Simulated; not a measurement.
**Au$_{2}$S: enthalpy against pressure**

Au$_{2}$S, Pn-3m, a = 5.237 Å. The structure is a COD entry; whether it is the stable form wasn't checked. The program: PBEsol, PAW, 420 eV, Γ-centred 6×6×6 mesh on 6 atoms, Gaussian smearing 0.02 eV; no spin polarisation. Cell and atoms are relaxed at each pressure, and no other structure is tried, so the rows at high pressure may lie past a change of phase. y is the enthalpy over the state at zero pressure; there V0 = 23.936 Å³/atom. The pressures are the targets, met within 0.08 GPa.

| P (GPa) | y (eV/atom) |
| --- | --- |
| -2.0 | -0.3026 |
| 0.0 | 0.0000 |
| 2.0 | 0.2953 |
| 5.0 | ? |
| 10.0 | 1.4194 |
| 20.0 | 2.7312 |
| 40.0 | 5.1506 |

Task: Fit y = c1 P + c2 P² + c3 P³ to the other rows, say what c1 and c2 mean, and predict the missing value.

Result: Least squares on the rows shown. y = 0.14878 P − 0.00072506 P² + 5.6152×10⁻⁶ P³. Since dH/dP = V, c1 is V0: 0.14878 eV/GPa × 160.2 = 23.835 Å³ against 23.936; c2 = −V0/(2B0) gives B0 = 103 GPa, where a Birch–Murnaghan fit to the volumes of the same runs (not shown) gives 82 GPa: a cubic over this range folds the higher terms into c2. At P = 5.0 the fit asked for gives 0.7265 eV/atom. The run gave 0.7265 eV/atom, the same to the digits shown.

Spin–orbit coupling is left out, which can shift energies with elements as heavy as these.

Run times: 13 of the runs behind this (inputs of 6 atoms) took 14 to 24 s of wall time each (median 20 s), on one thread of Arm Neoverse V2. Of these: PBEsol cell relaxation, 24 s. Launch command: `dft run input.yaml --threads 1 --pin off --max-ram 2560MiB --backend cpu --events-out ev --progress --plain --runs-dir out`. The hosts were shared, so the times are rough. The program was a development build.
